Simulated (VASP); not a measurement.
Runs of VASP 6.6.1 on Be3N2. Symmetry: P6_3/mmc, No. 194, hexagonal system. Conventional cell: a = 2.839 Å, b = 2.839 Å, c = 9.717 Å, α = 90.00°, β = 90.00°, γ = 120.00°. Be (site symmetry 3m) has 4 N at 1.67 to 1.81 Å as nearest neighbours. Around Be (site symmetry -6m2) lie 3 N at 1.64 Å. N (site symmetry -3m) has 6 Be at 1.81 Å as nearest neighbours. N (site symmetry -6m2) has 5 Be at 1.64 to 1.67 Å as nearest neighbours. The cell comes from a database or a generator and needn't be the stable form of this composition.

| level | potentials or basis | k mesh | cutoff (eV) | smearing | further INCAR settings | gap on the mesh (eV) | pressure (GPa) |
| --- | --- | --- | --- | --- | --- | --- | --- |
| PBEsol | VASP PAW PBE potentials, release 64 (Be, N) | 9 × 9 × 2 | 700 | gaussian 0.02 eV | ALGO = Fast; EDIFF = 1e-07 | 3.39 | 0.0 |
| PBEsol | VASP PAW PBE potentials, release 64 (Be, N) | 12 × 12 × 4 | 520 | gaussian 0.02 eV | ALGO = Fast; EDIFF = 1e-07 | 3.23 | 0.2 |
| PBEsol | VASP PAW PBE potentials, release 64 (Be, N) | 9 × 9 × 2 | 520 | gaussian 0.5 eV | ALGO = Fast; EDIFF = 1e-07 | 3.39 | 0.2 |
| PBEsol | VASP PAW PBE potentials, release 64 (Be, N_h) | 9 × 9 × 2 | 900 | gaussian 0.02 eV | ALGO = Fast; EDIFF = 1e-07 | 3.39 | (a) |
| r2SCAN | VASP PAW PBE potentials, release 64 (Be, N) | 9 × 9 × 2 | 520 | gaussian 0.02 eV | ALGO = Normal; EDIFF = 1e-07 | (b) | 0.6 |

Alike in all rows: task single point; no spin polarisation; cell as given.

Task: Fill in the values left out.

Result: (a) -0.1; (b) 4.22.

Caveats: the PAW data sets were made with another functional, which shifts forces and pressure a little; an odd mesh through Γ misses points on the zone boundary, where band edges often lie (some runs); the cutoff is under 1.25 times the usual one of these potentials, so pressure, stress and relaxed cells hold a basis-set (Pulay) error (some runs).

Wall time of the runs with 10 atoms in the input: PBEsol single point (4 runs), 51 s to 2.1 min each; r2SCAN single point, 5.6 min. They ran on one MPI rank of AMD EPYC 9R45 (Zen 5). Launch command: `mpirun -np 1 vasp_std > vasp.out`. Each time covers all that its run computed. The hosts were shared, so the times are rough.
